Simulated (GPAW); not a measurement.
Crystal: CdO (Monteponite).

```
Cd O
1.0
     0.00000    2.34950    2.34950
     2.34950    0.00000    2.34950
     2.34950    2.34950    0.00000
Cd O
1 1
Direct
  0.00000 0.00000 0.00000
  0.50000 0.50000 0.50000
```

```yaml
Program: GPAW 26.7.0
Task: relaxation of cell and atoms
Functional: revPBE
Potentials_or_basis: the program's PAW data sets (release 1.2.1) made for this functional
Cutoff: 800 eV
Basis: pw
k_mesh: 10 × 10 × 10
Occupations: fermi-dirac, width 0.05 eV
Spin: no spin polarisation
```

At the start: pressure 8.8 GPa; volume 12.97 Å³/atom.

Q: Where does the relaxation end?

A: Over 4 steps the energy falls by 22.9 meV/atom and the volume is 13.83 Å³/atom (+6.7 %); space group Fm-3m (No. 225, to 0.05 Å).

Step by step:
```
step  energy change (eV)  largest force (eV/Å)  pressure (GPa)  volume (Å³)
   1              0.0000                0.0000            8.81        25.94
   2             -0.0193                0.0000            6.49        26.34
   3             -0.0456                0.0000            0.50        27.56
   4             -0.0458                0.0000            0.03        27.67
```

Final structure:
```
CELL_PARAMETERS angstrom
0.00000 2.40050 2.40050
2.40050 0.00000 2.40050
2.40050 2.40050 0.00000
ATOMIC_POSITIONS crystal
Cd 0.00000 0.00000 0.00000
O 0.50000 0.50000 0.50000
```

Caveat: the real-space grid changes only in steps as the cell moves.

Cost: the revPBE cell relaxation behind this (2 atoms in its input) took 1.7 min of wall time on one thread of Arm Neoverse V1. The host was shared, so the time is rough.
